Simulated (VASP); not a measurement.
# SiO2 (P4_2/mnm) in VASP: notebook

Aim: see how the results for SiO2 move with the level of theory and the settings. Levels: r2SCAN0, PBE, r2SCAN. Tasks: single point, relaxation of cell and atoms.

All numbers are computed with VASP 6.6.1; they aren't measurements. Logs are shortened: lines on timing, memory, paths and dates and some standing lists are left out, and cuts for length are marked.

## (1) The crystal as given

The structure is tetragonal, space group P4_2/mnm (No. 136). Conventional cell: a = 4.233 Å, b = 4.233 Å, c = 2.693 Å, α = 90.00°, β = 90.00°, γ = 90.00°. Si (site symmetry mmm) has 6 O at 1.78 to 1.84 Å as nearest neighbours. Around O (site symmetry m2m) lie 3 Si at 1.78 to 1.84 Å.

The cell comes from a database or a generator and needn't be the stable form of this composition.

## (2) Single point, r2SCAN0 (supercell [2, 2, 1], atoms moved at random, drawn with an rms of 0.05 Å)

Input file POSCAR:

```
SiO2
1.0
    8.4663380000      0.0000000000      0.0000000000
    0.0000000000      8.4663380000      0.0000000000
    0.0000000000      0.0000000000      2.6934950000
Si O
8 16
Direct
    0.0012250000      0.0029110000      0.0036800000
   -0.0046180000      0.5032080000      0.0049720000
    0.4980970000      0.0020590000      0.0040610000
    0.5010420000      0.5001010000      0.0060890000
    0.2473900000      0.2494230000      0.4946300000
    0.2521220000      0.7501410000      0.4967430000
    0.7472290000      0.2490890000      0.5000910000
    0.7490230000      0.7545850000      0.5112130000
    0.3938130000      0.0898870000      0.4980530000
    0.4019230000      0.5973380000      0.5024210000
    0.9109240000      0.0926400000      0.4957940000
    0.9106580000      0.5988720000      0.5073850000
    0.1515980000      0.1475800000      0.0018650000
    0.1538060000      0.6490700000     -0.0076100000
    0.6531640000      0.1500720000     -0.0010950000
    0.6537580000      0.6535460000     -0.0056390000
    0.0986840000      0.4065770000      0.5035740000
    0.0936810000      0.9060120000      0.4944150000
    0.5996960000      0.3996220000      0.5101850000
    0.5965090000      0.8989950000      0.4965040000
    0.3467720000      0.3475470000     -0.0109400000
    0.3426570000      0.8472880000     -0.0051990000
    0.8474150000      0.3492720000     -0.0183640000
    0.8474820000      0.8509200000     -0.0033140000
```

Input file INCAR.step1:

```
SYSTEM = SiO2
PREC = Accurate
ENCUT = 520
EDIFF = 1E-5
ISMEAR = 0
SIGMA = 0.05
LREAL = Auto
LASPH = .True.
NELM = 80
ALGO = Normal
ISIF = 2
LWAVE = .True.
LCHARG = .False.
NBANDS = 82
NSIM = 4
GGA = PE
LUSENCCL = .False.
```

Input file INCAR.step2:

```
SYSTEM = SiO2
PREC = Accurate
ENCUT = 520
EDIFF = 1E-5
ISMEAR = 0
SIGMA = 0.05
LREAL = Auto
LASPH = .True.
NELM = 80
ALGO = Normal
ISIF = 2
LWAVE = .False.
LCHARG = .False.
METAGGA = R2SCAN
LHFCALC = .True.
AEXX = 0.25
LMIXTAU = .True.
PRECFOCK = Fast
HFRCUT = -1
NBANDS = 82
NSIM = 4
ISTART = 1
LUSENCCL = .False.
```

Input file KPOINTS:

```
Automatic mesh
0
Gamma
  1 1 1
  0 0 0
```

Potentials or basis: VASP PAW PBE potentials, release 64 (Si, O).

The run is started by

```bash
$ cat potpaw_PBE.64/Si/POTCAR potpaw_PBE.64/O/POTCAR > POTCAR
$ cp INCAR.step1 INCAR
$ mpirun -np 1 vasp_gam > vasp.out
$ cp INCAR.step2 INCAR
$ mpirun -np 1 vasp_gam > vasp.out
```

OUTCAR:

```text
SYSTEM = SiO2
   PREC = Accurate
   ENCUT = 520
   EDIFF = 1E-5
   ISMEAR = 0
   LREAL = Auto
   LASPH = .True.
   NELM = 80
   ISIF = 2
   METAGGA = R2SCAN
   LHFCALC = .True.
   AEXX = 0.25
   PRECFOCK = Fast
   ISTART = 1

 ion  position               nearest neighbor table
   1  0.001  0.003  0.004-  11 1.71  18 1.74  11 1.74  13 1.77  18 1.78  24 1.83
   2  0.995  0.503  0.005-  12 1.72  12 1.73  17 1.80  17 1.81  23 1.81  14 1.82
   3  0.498  0.002  0.004-   9 1.76   9 1.79  20 1.79  15 1.81  20 1.82  22 1.86
   4  0.501  0.500  0.006-  10 1.78  19 1.79  10 1.80  19 1.81  16 1.83  21 1.84
   5  0.247  0.249  0.495-  13 1.78  21 1.78  21 1.80  13 1.81  17 1.83   9 1.83
   6  0.252  0.750  0.497-  22 1.75  22 1.76  14 1.79  14 1.81  10 1.81  18 1.88
   7  0.747  0.249  0.500-  23 1.77  15 1.77  15 1.78  19 1.78  23 1.84  11 1.92
   8  0.749  0.755  0.511-  24 1.75  16 1.75  20 1.78  24 1.81  16 1.82  12 1.90
   9  0.394  0.090  0.498-   3 1.76   3 1.79   5 1.83
  10  0.402  0.597  0.502-   4 1.78   4 1.80   6 1.81
  11  0.911  0.093  0.496-   1 1.71   1 1.74   7 1.92
  12  0.911  0.599  0.507-   2 1.72   2 1.73   8 1.90
  13  0.152  0.148  0.002-   1 1.77   5 1.78   5 1.81
  14  0.154  0.649  0.992-   6 1.79   6 1.81   2 1.82
[... 8 lines left out ...]
  23  0.847  0.349  0.982-   7 1.77   2 1.81   7 1.84
  24  0.847  0.851  0.997-   8 1.75   8 1.81   1 1.83

  LATTYP: Found a simple tetragonal cell.
 ALAT       =     8.4663380000
 C/A-ratio  =     0.3181416806

  Lattice vectors:

 A1 = (   8.4663380000,   0.0000000000,   0.0000000000)
 A2 = (   0.0000000000,   8.4663380000,   0.0000000000)
 A3 = (   0.0000000000,   0.0000000000,   2.6934950000)

Analysis of symmetry for initial positions (statically):
=====================================================================
 Subroutine PRICEL returns:
 Original cell was already a primitive cell.

 Routine SETGRP: Setting up the symmetry group for a
 simple tetragonal supercell.

 Subroutine GETGRP returns: Found  1 space group operations
 (whereof  1 operations were pure point group operations)
 out of a pool of 16 trial point group operations.

The static configuration has the point symmetry C_1 .

Analysis of symmetry for dynamics (positions and initial velocities):
=====================================================================
 Subroutine PRICEL returns:
 Original cell was already a primitive cell.

 Routine SETGRP: Setting up the symmetry group for a
 simple tetragonal supercell.

 Subroutine GETGRP returns: Found  1 space group operations
 (whereof  1 operations were pure point group operations)
 out of a pool of 16 trial point group operations.

The dynamic configuration has the point symmetry C_1 .

 Subroutine INISYM returns: Found  1 space group operations
 (whereof  1 operations are pure point group operations),
 and found     1 'primitive' translations

----------------------------------------------------------------------------------------

                                     Primitive cell

  volume of cell :     193.0667

  direct lattice vectors                    reciprocal lattice vectors
     8.466338000  0.000000000  0.000000000     0.118114821  0.000000000  0.000000000
     0.000000000  8.466338000  0.000000000     0.000000000  0.118114821  0.000000000
     0.000000000  0.000000000  2.693495000     0.000000000  0.000000000  0.371264844

  length of vectors
     8.466338000  8.466338000  2.693495000     0.118114821  0.118114821  0.371264844

  position of ions in fractional coordinates (direct lattice)
     0.001225000  0.002911000  0.003680000
     0.995382000  0.503208000  0.004972000
     0.498097000  0.002059000  0.004061000
     0.501042000  0.500101000  0.006089000
     0.247390000  0.249423000  0.494630000
     0.252122000  0.750141000  0.496743000
[... 16 lines left out ...]
     0.847415000  0.349272000  0.981636000
     0.847482000  0.850920000  0.996686000

  ion indices of the primitive-cell ions
   primitive index   ion index
                 1           1
                 2           2
                 3           3
                 4           4
                 5           5
                 6           6
[... 16 lines left out ...]
                23          23
                24          24

----------------------------------------------------------------------------------------

 KPOINTS: Automatic mesh

Automatic generation of k-mesh.
 Grid dimensions read from file:
 generate k-points for:    1    1    1

 Generating k-lattice:

  Cartesian coordinates                     Fractional coordinates (reciprocal lattice)
     0.118114821  0.000000000  0.000000000     1.000000000  0.000000000  0.000000000
     0.000000000  0.118114821  0.000000000     0.000000000  1.000000000  0.000000000
     0.000000000  0.000000000  0.371264844     0.000000000  0.000000000  1.000000000

  Length of vectors
     0.118114821  0.118114821  0.371264844

[... 28 lines left out ...]
   NELM   =     80;   NELMIN=  2; NELMDL=  0     # of ELM steps
   EDIFF  = 0.1E-04   stopping-criterion for ELM
   LREAL  =      T    real-space projection
   EDIFFG = 0.1E-03   stopping-criterion for IOM
   NSW    =      0    number of steps for IOM
   IBRION =     -1    ionic relax: 0-MD 1-quasi-New 2-CG
   NFREE  =      0    steps in history (QN), initial steepest desc. (CG)
   ISIF   =      2    stress and relaxation
   ISYM   =      3    0-nonsym 1-usesym 2-fastsym
   POTIM  = 0.5000    time-step for ionic-motion
   TEBEG  =    0.0;   TEEND  =   0.0 temperature during run
   PSTRESS=    0.0 pullay stress
   NELECT =     128.0000    total number of electrons
   NUPDOWN=      -1.0000    fix difference up-down
   EMIN   =  10.00;   EMAX   =-10.00  energy-range for DOS
   EFERMI =   0.00;   METHOD = LEGACY
   ISMEAR =     0;   SIGMA  =   0.05  broadening in eV -4-tet -1-fermi 0-gaus
   EFERMI_NEDOS =   21; number of points for ismear=-14 and -15
   IALGO  =     38    algorithm
   IMIX   =      1    mixing-type and parameters
     AMIX     =   0.40;   BMIX     =  1.00
     AMIX_MAG =   1.60;   BMIX_MAG =  1.00
  volume/ion in A,a.u.               =       8.04        54.29
  Fermi-wavevector in a.u.,A,eV,Ry     =   1.427499  2.697581 27.725303  2.037752
  Thomas-Fermi vector in A             =   2.547662
   LORBIT       =      0    0 simple, 1 ext, 2 COOP (PROOUT), +10 PAW based schemes
   METAGGA = R2SCAN    functional components
   LHFCALC =     T    Hartree Fock is set to
   PRECFOCK=fast      Normal, Fast or Accurate (Low or Medium for compatibility)
   ENCUT4O =  -1.0   cutoff for four orbital integrals eV
   NKREDX  =     1    reduce k-point grid by
   NKREDY  =     1    reduce k-point grid by
   NKREDZ  =     1    reduce k-point grid by
   AEXX    =    0.2500 exact exchange contribution
   HFSCREEN=    0.0000 screening length (either q_TF or 0.3 A-1)
   HFSCREENC=   0.0000 screening length for correlation (either q_TF or 0.3 A-1)
   ENCUTFOCK=  -1.0 apply spherical cutoff to Coloumb kernel
   IVDW    =     0    specifies the selected vdW correction
   LEPSILON=     F    determine dielectric tensor
   LRPA    =     F    only Hartree local field effects (RPA)
 non-spin polarized calculation
 Gauss-broadening in eV      SIGMA  =   0.05
  energy-cutoff  :      520.00
  volume of cell :      193.07
 maximum number of plane-waves:      2586
 NGX is ok and might be reduce to    64
  NGX = 40; NGY = 40; NGZ = 12

 number of electron     127.9999992 magnetization

 Free energy of the ion-electron system (eV)
  ---------------------------------------------------
  ext. energy  EPLUGINS =         0.00000000
  ---------------------------------------------------
  free energy    TOTEN  =      -401.56297141 eV

  energy without entropy =     -401.56297141  energy(sigma->0) =     -401.56297141

 E-fermi :   4.4256     XC(G=0):  -9.7714

 val. band max:        4.1873356033   @ k =   0.0000   0.0000   0.0000
 cond. band min:      14.0829662997   @ k =   0.0000   0.0000   0.0000
 fundamental gap:      9.8956306965
 Fermi energy:         4.4255557306

 k-point     1 :       0.0000    0.0000    0.0000
  band No.  band energies     occupation
      1     -21.1435      2.00000
      2     -19.8729      2.00000
      3     -19.8220      2.00000
      4     -19.7883      2.00000
      5     -19.6677      2.00000
      6     -19.2376      2.00000
[... 68 lines left out ...]
     75      18.2263      0.00000
     76      18.2971      0.00000
 [bands above 76 left out]

------------------------ aborting loop because EDIFF is reached ----------------------------------------

  FORCE on cell =-STRESS in cart. coord.  units (eV):
  Direction    XX          YY          ZZ          XY          YZ          ZX
  --------------------------------------------------------------------------------------
  -------------------------------------------------------------------------------------
  Total      -21.8891209    -22.7344149   -165.9923087     -1.1556760      0.0064122      0.0393442
  in kB     -181.6483775   -188.6631082  -1377.4986081     -9.5904571      0.0532125      0.3265004
  external PRESSURE =    -582.6033646 kB  Pullay stress =       0.0000000 kB

 VOLUME and BASIS-vectors are now :
 -----------------------------------------------------------------------------
  energy-cutoff  :      520.00
  volume of cell :      193.07
      direct lattice vectors                 reciprocal lattice vectors
     8.466338000  0.000000000  0.000000000     0.118114821  0.000000000  0.000000000
     0.000000000  8.466338000  0.000000000     0.000000000  0.118114821  0.000000000
     0.000000000  0.000000000  2.693495000     0.000000000  0.000000000  0.371264844

 POSITION                                       TOTAL-FORCE (eV/Angst)
 -----------------------------------------------------------------------------------
      0.01037      0.02465      0.00991         0.494355     -0.999524     -0.637775
      8.42724      4.26033      0.01339         1.697817      0.030324     -0.119430
      4.21706      0.01743      0.01094        -0.741843     -1.068518     -0.371978
      4.24199      4.23402      0.01640        -0.609713      0.253248     -0.159547
      2.09449      2.11170      1.33228        -0.748464      0.528012      0.096285
      2.13455      6.35095      1.33797        -1.393755     -0.179033     -0.149405
[... 16 lines left out ...]
      7.17450      2.95705      2.64403        -1.267849     -1.329669      1.045892
      7.17507      7.20418      2.68457        -1.444362     -1.304111      0.430694
 -----------------------------------------------------------------------------------
    total drift:                               -0.001346     -0.002188      0.006586

  FREE ENERGIE OF THE ION-ELECTRON SYSTEM (eV)
  ---------------------------------------------------
  free  energy   TOTEN  =      -401.5629714149 eV

  energy  without entropy=     -401.5629714149  energy(sigma->0) =     -401.56297141
```

Run time: 4.9 min. Hardware: 1 × NVIDIA H100 80GB with 1 thread of AMD EPYC 7R13 (Zen 3), shared host; peak memory 1.2 GiB.

The run converged, but some of its settings lie outside the range that counts as converged, so its numbers aren't taken as properties of the crystal.

What came out:

```yaml
Free_energy: -401.5630 eV
Pressure: -58.3 GPa
Largest_force: 2.406 eV/Å
Band_gap_on_the_k_mesh: 9.90 eV
```

Caveat: the k mesh is coarse (spacing up to 2.33 Å⁻¹), so the values aren't converged, least of all with exact exchange; the pressure on the cell as given is tens of GPa; the PAW data sets were made with another functional, which shifts forces and pressure a little; an odd mesh through Γ misses points on the zone boundary, where band edges often lie.

## (3) Single point, PBE (supercell [3, 3, 4], atoms moved at random, drawn with an rms of 0.05 Å)

Input file INCAR:

```
  PREC = Accurate
  ENCUT = 450
  EDIFF = 1E-5
  ISMEAR = 0
  SIGMA = 0.05
  LREAL = Auto
  LASPH = T
  NELM = 100
  ALGO = Normal
  ISIF = 2
  LWAVE = F
  LCHARG = F
  GGA = PE
  NBANDS = 690
  NSIM = 4
  LUSENCCL = F
```

Input file KPOINTS:

```
Automatic mesh
0
Gamma
  1 1 1
```

Input file POSCAR:

```
SiO2
1.0
   12.6995070000      0.0000000000      0.0000000000
    0.0000000000     12.6995070000      0.0000000000
    0.0000000000      0.0000000000     10.7739800000
Si O
72 144
Direct
    0.0008160000      0.0019410000      0.0009200000
   -0.0030780000      0.0021390000      0.2512430000
   -0.0012680000      0.0013730000      0.5010150000
    0.0006950000      0.0000670000      0.7515220000
   -0.0017400000      0.3329480000     -0.0013420000
    0.0014150000      0.3334270000      0.2491860000
[... 208 lines left out ...]
    0.8977910000      0.9003440000      0.4979700000
    0.8943280000      0.8935230000      0.7454860000
```

Potentials or basis: VASP PAW PBE potentials, release 64 (Si, O).

The run is started by

```bash
$ cat potpaw_PBE.64/Si/POTCAR potpaw_PBE.64/O/POTCAR > POTCAR
$ mpirun -np 1 vasp_gam > vasp.out
```

It took 5.1 min on 1 × NVIDIA H100 80GB with 1 thread of AMD EPYC 7R13 (Zen 3), shared host; peak memory 1.9 GiB.

These settings aren't checked as converged: the numbers below hold their error.

Results:

```yaml
Free_energy: -1660.9204 eV
Largest_force: 3.728 eV/Å
Band_gap_on_the_k_mesh: 4.83 eV
```

Caveat: the k mesh is coarse (spacing up to 0.58 Å⁻¹), so the values aren't converged; the cutoff is under 1.25 times the usual one of these potentials, so pressure, stress and relaxed cells hold a basis-set (Pulay) error; an odd mesh through Γ misses points on the zone boundary, where band edges often lie; forces of over 1 eV/Å show positions far from the minimum, so gaps and moduli don't describe the material at rest.

## (4) Relaxation of cell and atoms, r2SCAN

Input file INCAR:

```
SYSTEM = SiO2
PREC     = Accurate       ! precision mode
ENCUT    = 600            ! plane-wave cutoff, eV
EDIFF    = 1E-7           ! SCF threshold, eV
ISMEAR   = 0              ! smearing method
SIGMA    = 0.02           ! smearing width, eV
LREAL    = .FALSE.        ! projectors in reciprocal space
LASPH    = .TRUE.         ! aspherical terms in the spheres
NELM     = 100            ! most SCF steps
ALGO     = Normal         ! electronic algorithm
ISIF     = 3              ! what is computed and relaxed
LWAVE    = .FALSE.        ! write WAVECAR
LCHARG   = .FALSE.        ! write CHGCAR
METAGGA  = R2SCAN         ! meta-GGA
LMIXTAU  = .TRUE.       
IBRION   = 2              ! ionic algorithm
NSW      = 40             ! ionic steps
EDIFFG   = -0.02          ! ionic threshold
KPAR     = 2
```

Input file KPOINTS:

```
regular mesh
0
G
  6 6 8
  0 0 0
```

Input file POSCAR:

```
SiO2
1.0
    4.2331690000      0.0000000000      0.0000000000
    0.0000000000      4.2331690000      0.0000000000
    0.0000000000      0.0000000000      2.6934950000
Si O
2 4
Direct
    0.0000000000      0.0000000000      0.0000000000
    0.5000000000      0.5000000000      0.5000000000
    0.8068390000      0.1931610000      0.5000000000
    0.3068390000      0.3068390000      0.0000000000
    0.1931610000      0.8068390000      0.5000000000
    0.6931610000      0.6931610000      0.0000000000
```

The run is started by

```bash
$ cat potpaw_PBE.64/Si/POTCAR potpaw_PBE.64/O/POTCAR > POTCAR
$ mpirun -np 2 vasp_std > vasp.out
```

Run time: 3.6 min. Hardware: 2 MPI ranks of Intel Xeon 6975P-C (Granite Rapids), shared host; peak memory 0.19 GiB.

It converged, with:

```
Free energy                            : -58.8105 eV
Relaxed volume                         : 7.79 Å³/atom
Relaxed cell                           : a = 4.181 Å, b = 4.181 Å, c = 2.673 Å, α = 90.00°, β = 90.00°, γ = 90.00°
Space group after relaxing (to 0.05 Å) : P4_2/mnm (No. 136)
Energy gained by relaxing              : 7.9 meV/atom
Ionic steps                            : 7
Pressure after relaxing                : -0.1 GPa
Band gap on the k mesh                 : 6.50 eV, direct
```

Stress tensor (GPa, compression positive):
```
-0.04  0.00  0.00
 0.00 -0.04  0.00
 0.00  0.00 -0.31
```

The path:
```csv
step,energy change (eV),largest force (eV/Å),pressure (GPa),volume (Å³)
1,0.0000,0.0793,-9.66,48.27
2,0.0483,0.5926,15.41,44.96
3,-0.0438,0.1754,-0.28,46.88
4,-0.0438,0.1810,-0.07,46.85
5,-0.0469,0.0293,0.12,46.70
6,-0.0469,0.0236,0.12,46.70
7,-0.0472,0.0008,-0.13,46.72
```

Final structure:
```cif
data_structure
_symmetry_space_group_name_H-M 'P 1'
_symmetry_Int_Tables_number 1
_cell_length_a 4.1807
_cell_length_b 4.1807
_cell_length_c 2.6731
_cell_angle_alpha 90.000
_cell_angle_beta 90.000
_cell_angle_gamma 90.000
_cell_volume 46.72
loop_
_atom_site_label
_atom_site_type_symbol
_atom_site_fract_x
_atom_site_fract_y
_atom_site_fract_z
_atom_site_occupancy
Si1 Si 0.00000 0.00000 0.00000 1
Si2 Si 0.50000 0.50000 0.50000 1
O1 O 0.80589 0.19411 0.50000 1
O2 O 0.30589 0.30589 0.00000 1
O3 O 0.19411 0.80589 0.50000 1
O4 O 0.69411 0.69411 0.00000 1
```

Levels at points of the mesh, in eV from the valence-band top:
| k point | band 12 | band 13 | band 14 | band 15 | band 16 | band 17 | band 18 | band 19 | band 20 |
| --- | --- | --- | --- | --- | --- | --- | --- | --- | --- |
| (0.00, 0.00, 0.00) | -3.19 | -2.52 | -0.88 | -0.88 | 0.00 | 6.50 | 7.60 | 9.43 | 9.43 |
| (0.50, 0.00, 0.00) | -3.94 | -2.73 | -2.73 | -1.07 | -1.07 | 8.68 | 8.68 | 10.02 | 10.02 |
| (0.50, 0.50, 0.00) | -3.32 | -2.70 | -2.70 | -2.32 | -2.32 | 8.38 | 8.38 | 11.03 | 11.03 |
| (0.00, 0.00, 0.50) | -4.67 | -3.12 | -3.12 | -2.71 | -2.71 | 10.15 | 10.15 | 13.74 | 13.74 |
| (0.50, 0.00, 0.50) | -4.01 | -2.31 | -2.31 | -1.80 | -1.80 | 9.81 | 9.81 | 10.91 | 10.91 |
| (0.50, 0.50, 0.50) | -4.54 | -1.77 | -1.77 | -1.61 | -1.61 | 8.15 | 8.15 | 12.02 | 12.02 |

Caveat: the PAW data sets were made with another functional, which shifts forces and pressure a little.
